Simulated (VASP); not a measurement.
# AlPt (Pm-3m) in VASP: single point with PBE

Aim: the single point of AlPt with PBE.

All numbers are computed with VASP 6.6.1; they aren't measurements. Logs are shortened: lines on timing, memory, paths and dates and some standing lists are left out, and cuts for length are marked.

### 1 Starting point

Symmetry: Pm-3m, No. 221, cubic system. Conventional cell: a = 3.092 Å, b = 3.092 Å, c = 3.092 Å, α = 90.00°, β = 90.00°, γ = 90.00°. Around Al (site symmetry m-3m) lie 8 Pt at 2.68 Å. Pt (site symmetry m-3m) is surrounded by 8 Al at 2.68 Å.

Measurements of this composition are mostly on another form, of space group No. 198.

### 2 Single point, PBE

File INCAR:

```
ALGO = Normal ; EDIFF = 1E-6
ENCUT = 520 ; GGA = PE
ISIF = 2 ; ISMEAR = 0
LASPH = T ; LCHARG = F
LREAL = F ; LWAVE = F
NBANDS = 14 ; NELM = 100
PREC = Accurate ; SIGMA = 0.1
```

File KPOINTS:

```
k-points
0
Gamma
  6 6 6
```

File POSCAR:

```
AlPt
1.0
    3.0915460000      0.0000000000      0.0000000000
    0.0000000000      3.0915460000      0.0000000000
    0.0000000000      0.0000000000      3.0915460000
Al Pt
1 1
Direct
    0.0000000000      0.0000000000      0.0000000000
    0.5000000000      0.5000000000      0.5000000000
```

Potentials or basis: VASP PAW PBE potentials, release 64 (Al, Pt).

Run with:

```console
$ cat potpaw_PBE.64/Al/POTCAR potpaw_PBE.64/Pt/POTCAR > POTCAR
$ mpirun -np 1 vasp_std > vasp.out
```

OUTCAR:

```text
EDIFF = 1E-6
   ENCUT = 520
   GGA = PE
   ISIF = 2
   ISMEAR = 0
   LASPH = T
   LREAL = F
   NELM = 100
   PREC = Accurate

 ion  position               nearest neighbor table
   1  0.000  0.000  0.000-   2 2.68   2 2.68   2 2.68   2 2.68   2 2.68   2 2.68   2 2.68   2 2.68

   2  0.500  0.500  0.500-   1 2.68   1 2.68   1 2.68   1 2.68   1 2.68   1 2.68   1 2.68   1 2.68

  LATTYP: Found a simple cubic cell.
 ALAT       =     3.0915460000

  Lattice vectors:

 A1 = (   3.0915460000,   0.0000000000,   0.0000000000)
 A2 = (   0.0000000000,   3.0915460000,   0.0000000000)
 A3 = (   0.0000000000,   0.0000000000,   3.0915460000)

Analysis of symmetry for initial positions (statically):
=====================================================================
 Subroutine PRICEL returns:
 Original cell was already a primitive cell.

 Routine SETGRP: Setting up the symmetry group for a
 simple cubic supercell.

 Subroutine GETGRP returns: Found 48 space group operations
 (whereof 48 operations were pure point group operations)
 out of a pool of 48 trial point group operations.

The static configuration has the point symmetry O_h .

Analysis of symmetry for dynamics (positions and initial velocities):
=====================================================================
 Subroutine PRICEL returns:
 Original cell was already a primitive cell.

 Routine SETGRP: Setting up the symmetry group for a
 simple cubic supercell.

 Subroutine GETGRP returns: Found 48 space group operations
 (whereof 48 operations were pure point group operations)
 out of a pool of 48 trial point group operations.

The dynamic configuration has the point symmetry O_h .

 Subroutine INISYM returns: Found 48 space group operations
 (whereof 48 operations are pure point group operations),
 and found     1 'primitive' translations

----------------------------------------------------------------------------------------

                                     Primitive cell

  volume of cell :      29.5479

  direct lattice vectors                    reciprocal lattice vectors
     3.091546000  0.000000000  0.000000000     0.323462759  0.000000000  0.000000000
     0.000000000  3.091546000  0.000000000     0.000000000  0.323462759  0.000000000
     0.000000000  0.000000000  3.091546000     0.000000000  0.000000000  0.323462759

  length of vectors
     3.091546000  3.091546000  3.091546000     0.323462759  0.323462759  0.323462759

  position of ions in fractional coordinates (direct lattice)
     0.000000000  0.000000000  0.000000000
     0.500000000  0.500000000  0.500000000

  ion indices of the primitive-cell ions
   primitive index   ion index
                 1           1
                 2           2

----------------------------------------------------------------------------------------

 KPOINTS: k-points

Automatic generation of k-mesh.
 Grid dimensions read from file:
 generate k-points for:    6    6    6

 Generating k-lattice:

  Cartesian coordinates                     Fractional coordinates (reciprocal lattice)
     0.053910460  0.000000000  0.000000000     0.166666667  0.000000000  0.000000000
     0.000000000  0.053910460  0.000000000     0.000000000  0.166666667  0.000000000
     0.000000000  0.000000000  0.053910460     0.000000000  0.000000000  0.166666667

  Length of vectors
     0.053910460  0.053910460  0.053910460

  Shift w.r.t. Gamma in fractional coordinates (k-lattice)
     0.000000000  0.000000000  0.000000000

 Subroutine IBZKPT returns following result:
 ===========================================

 Found     20 irreducible k-points:

 Following reciprocal coordinates:
            Coordinates               Weight
  0.000000  0.000000  0.000000      1.000000
  0.166667  0.000000  0.000000      6.000000
  0.333333  0.000000  0.000000      6.000000
  0.500000  0.000000  0.000000      3.000000
  0.166667  0.166667  0.000000     12.000000
  0.333333  0.166667  0.000000     24.000000
[... 12 lines left out ...]
  0.500000  0.500000  0.333333      6.000000
  0.500000  0.500000  0.500000      1.000000
   k-points           NKPTS =     20   k-points in BZ     NKDIM =     20   number of bands    NBANDS=     14
   number of dos      NEDOS =    301   number of ions     NIONS =      2
   total plane-waves  NPLWV =  13824
   dimension x,y,z NGX =    24 NGY =   24 NGZ =   24
   dimension x,y,z NGXF=    48 NGYF=   48 NGZF=   48
   ions per type =               1   1
   NGX,Y,Z   is equivalent  to a cutoff of  12.91, 12.91, 12.91 a.u.
   NGXF,Y,Z  is equivalent  to a cutoff of  25.81, 25.81, 25.81 a.u.
 SYSTEM =  unknown system
   PREC   = accura    normal or accurate (medium, high low for compatibility)
   ISTART =      0    job   : 0-new  1-cont  2-samecut
   ICHARG =      2    charge: 1-file 2-atom 10-const
   ISPIN  =      1    spin polarized calculation?
   LNONCOLLINEAR =      F non collinear calculations
   LSORBIT =      F    spin-orbit coupling
   LASPH  =      T    aspherical Exc in radial PAW
   ENCUT  =  520.0 eV  38.22 Ry    6.18 a.u.   5.75  5.75  5.75*2*pi/ulx,y,z
   NELM   =    100;   NELMIN=  2; NELMDL= -5     # of ELM steps
   EDIFF  = 0.1E-05   stopping-criterion for ELM
   LREAL  =      F    real-space projection
   EDIFFG = 0.1E-04   stopping-criterion for IOM
   NSW    =      0    number of steps for IOM
   IBRION =     -1    ionic relax: 0-MD 1-quasi-New 2-CG
   NFREE  =      0    steps in history (QN), initial steepest desc. (CG)
   ISIF   =      2    stress and relaxation
   ISYM   =      2    0-nonsym 1-usesym 2-fastsym
   POTIM  = 0.5000    time-step for ionic-motion
   TEBEG  =    0.0;   TEEND  =   0.0 temperature during run
   PSTRESS=    0.0 pullay stress
   NELECT =      13.0000    total number of electrons
   NUPDOWN=      -1.0000    fix difference up-down
   EMIN   =  10.00;   EMAX   =-10.00  energy-range for DOS
   EFERMI =   0.00;   METHOD = LEGACY
   ISMEAR =     0;   SIGMA  =   0.10  broadening in eV -4-tet -1-fermi 0-gaus
   EFERMI_NEDOS =   21; number of points for ismear=-14 and -15
   IALGO  =     38    algorithm
   IMIX   =      4    mixing-type and parameters
     AMIX     =   0.40;   BMIX     =  1.00
     AMIX_MAG =   1.60;   BMIX_MAG =  1.00
  volume/ion in A,a.u.               =      14.77        99.70
  Fermi-wavevector in a.u.,A,eV,Ry     =   1.245127  2.352948 21.093665  1.550341
  Thomas-Fermi vector in A             =   2.379363
   LORBIT       =      0    0 simple, 1 ext, 2 COOP (PROOUT), +10 PAW based schemes
   GGA     = PE    functional components
   LHFCALC =     F    Hartree Fock is set to
   AEXX    =    0.0000 exact exchange contribution
   IVDW    =     0    specifies the selected vdW correction
   LEPSILON=     F    determine dielectric tensor
   LRPA    =     F    only Hartree local field effects (RPA)
 non-spin polarized calculation
 Gauss-broadening in eV      SIGMA  =   0.10
  energy-cutoff  :      520.00
  volume of cell :       29.55
 maximum number of plane-waves:       840
 NGX is ok and might be reduce to    24
   NGX = 11   NGY = 11   NGZ = 11

 number of electron      12.9999997 magnetization

 Free energy of the ion-electron system (eV)
  ---------------------------------------------------
  ext. energy  EPLUGINS =         0.00000000
  ---------------------------------------------------
  free energy    TOTEN  =       -11.67980184 eV

  energy without entropy =      -11.67485282  energy(sigma->0) =      -11.67732733

 E-fermi :  10.7457     XC(G=0): -12.0931

 val. band max:       10.6485027627   @ k =   0.3333   0.1667   0.0000
 cond. band min:      10.7927810134   @ k =   0.3333   0.3333   0.0000
 fundamental gap:      0.1442782507
 Fermi energy:        10.7456819682

 k-point     1 :       0.0000    0.0000    0.0000
  band No.  band energies     occupation
      1      -0.7776      2.00000
      2       5.1930      2.00000
      3       5.1930      2.00000
      4       8.1398      2.00000
      5       8.1398      2.00000
      6       8.1398      2.00000
      7      14.6247      0.00000
      8      14.6247      0.00000
      9      14.6247      0.00000
     10      19.8044      0.00000
     11      19.8044      0.00000
     12      20.3406      0.00000
     13      28.4943      0.00000
     14      28.4943      0.00000

 k-point     2 :       0.1667    0.0000    0.0000
  band No.  band energies     occupation
      1      -0.2764      2.00000
      2       5.3276      2.00000
      3       5.3324      2.00000
      4       7.7078      2.00000
      5       7.7078      2.00000
      6       8.1872      2.00000
      7      12.4473      0.00000
      8      15.4855      0.00000
      9      15.4855      0.00000
     10      18.9609      0.00000
     11      20.2370      0.00000
     12      23.1185      0.00000
     13      26.3832      0.00000
     14      26.3832      0.00000

 k-point     3 :       0.3333    0.0000    0.0000
  band No.  band energies     occupation
      1       1.1173      2.00000
      2       5.0308      2.00000
      3       5.6188      2.00000
      4       7.0155      2.00000
      5       7.0155      2.00000
      6       8.2840      2.00000
      7      10.2664      2.00000
      8      17.4580      0.00000
      9      17.4580      0.00000
     10      17.5414      0.00000
     11      20.7901      0.00000
     12      23.1937      0.00000
     13      23.1937      0.00000
     14      24.9676      0.00000
[... 256 lines left out ...]
 k-point    19 :       0.5000    0.5000    0.3333
  band No.  band energies     occupation
      1       3.9943      2.00000
      2       4.7226      2.00000
      3       4.7226      2.00000
      4       7.9264      2.00000
      5       9.4124      2.00000
      6      11.3570      0.00000
      7      11.3570      0.00000
      8      12.0803      0.00000
      9      12.1564      0.00000
     10      16.9309      0.00000
     11      18.2291      0.00000
     12      18.2291      0.00000
     13      18.5907      0.00000
     14      30.8024      0.00000

 k-point    20 :       0.5000    0.5000    0.5000
  band No.  band energies     occupation
      1       4.3594      2.00000
      2       4.3594      2.00000
      3       4.3594      2.00000
      4       9.4314      2.00000
      5       9.4314      2.00000
      6      11.3561      0.00000
      7      12.5811      0.00000
      8      12.5811      0.00000
      9      12.5811      0.00000
     10      15.5709      0.00000
     11      16.7492      0.00000
     12      16.7492      0.00000
     13      16.7492      0.00000
     14      33.8914      0.00000

------------------------ aborting loop because EDIFF is reached ----------------------------------------

  FORCE on cell =-STRESS in cart. coord.  units (eV):
  Direction    XX          YY          ZZ          XY          YZ          ZX
  --------------------------------------------------------------------------------------
  -------------------------------------------------------------------------------------
  Total       -0.0163197     -0.0163197     -0.0163197      0.0000000     -0.0000000      0.0000000
  in kB       -0.8849011     -0.8849011     -0.8849011      0.0000000     -0.0000000      0.0000000
  external PRESSURE =      -0.8849011 kB  Pullay stress =       0.0000000 kB

 VOLUME and BASIS-vectors are now :
 -----------------------------------------------------------------------------
  energy-cutoff  :      520.00
  volume of cell :       29.55
      direct lattice vectors                 reciprocal lattice vectors
     3.091546000  0.000000000  0.000000000     0.323462759  0.000000000  0.000000000
     0.000000000  3.091546000  0.000000000     0.000000000  0.323462759  0.000000000
     0.000000000  0.000000000  3.091546000     0.000000000  0.000000000  0.323462759

 POSITION                                       TOTAL-FORCE (eV/Angst)
 -----------------------------------------------------------------------------------
      0.00000      0.00000      0.00000         0.000000      0.000000      0.000000
      1.54577      1.54577      1.54577         0.000000      0.000000      0.000000
 -----------------------------------------------------------------------------------
    total drift:                                0.000000     -0.000000     -0.000000

  FREE ENERGIE OF THE ION-ELECTRON SYSTEM (eV)
  ---------------------------------------------------
  free  energy   TOTEN  =       -11.6798018393 eV

  energy  without entropy=      -11.6748528218  energy(sigma->0) =      -11.67732733
```

It took 2.5 s on 1 thread of Intel Xeon 6975P-C (Granite Rapids), shared host; peak memory 0.13 GiB.

What came out:

```yaml
Free_energy: -11.6798 eV
Pressure: -0.1 GPa
Band_gap_on_the_k_mesh: none (metal or under the smearing width)
```

The run has no spin-orbit coupling, so splittings on Pt are missing.
